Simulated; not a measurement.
**K2NiO2: which magnetic order is lowest?**

```yaml
crystal:
  lattice:
    - [-3.95280, 3.95280, 12.83840]
    - [1.97640, -1.97640, 6.41920]
    - [1.97640, 1.97640, -6.41920]
  atoms:
    - { symbol: K, position: [0.32870, 0.65740, 0.00000] }
    - { symbol: K, position: [0.17130, 0.34260, 0.00000] }
    - { symbol: Ni, position: [0.00000, 0.00000, 0.00000] }
    - { symbol: O, position: [0.43430, 0.86860, 0.00000] }
    - { symbol: O, position: [0.06570, 0.13140, 0.00000] }
    - { symbol: K, position: [0.82870, 0.65740, 0.00000] }
    - { symbol: K, position: [0.67130, 0.34260, 0.00000] }
    - { symbol: Ni, position: [0.50000, 0.00000, 0.00000] }
    - { symbol: O, position: [0.93430, 0.86860, 0.00000] }
    - { symbol: O, position: [0.56570, 0.13140, 0.00000] }
```

All energies were calculated with an electronic-structure code (r2SCAN with U_eff = 2.5 eV on Ni d (all-electron-ortho-atomic projectors); 500 eV; 4×8×8 Γ-centred mesh; fermi-dirac occupations of width 0.050 eV). The atoms are fixed and numbered as listed; spin is collinear, without spin-orbit coupling.

The cycle has several fixed points for this cell. Moments (μB):

```tsv
state	Ni3	Ni8	other atoms together	size of the net moment a cell
A	1.36	-1.36	0.00	0.00
B	0.00	0.00	0.00	0.00
C	1.35	1.35	1.02	4.00
```

Site moments are taken in small spheres that don't touch (radius about 0.4 of the atom's shortest bond), so those of the magnetic atoms read low, and they needn't add up to the net moment. State B was run without spin polarisation.

Question: Rank the states by energy at zero smearing.

Answer: State A (antiparallel, compensated) comes first by a margin too small to trust; C (parallel moments) lies 0.8 meV above it, B (without moments) lies 325 meV above it, all counted an atom of the cell. The two lowest differ by only 4.1 meV for each atom with a column above, which mesh or functional could overturn.

Question: Which states have a gap on the mesh, and what pressure does each exert on this cell?

Answer: A: gap 2.66 eV, 0.0 GPa; B: no gap, -0.5 GPa; C: gap 2.43 eV, 0.0 GPa (positive in compression).

Question: What does magnetism gain here?

Answer: 325 meV an atom of the cell, or 1623 meV for each Ni atom, against state B, which has none. A run without spin would miss this and give wrong energies and forces. That state isn't the paramagnet, which keeps its moments, so this is no ordering energy, and a U raises it further by its penalty on part-filled orbitals.

The cell is that of a Crystallography Open Database entry, unchanged but doubled along one cell vector so that moments can oppose.

Caveats: only orders that fit this cell and collinear spins were tried, so the true order may need a larger cell or canted moments; atoms and cell are not relaxed, and each state would relax in its own way; the U is a value in common use, not computed for this crystal; the k mesh is coarse, so differences of a few meV are uncertain where a state is a metal; one start a pattern, so a lower state of the same pattern may exist.
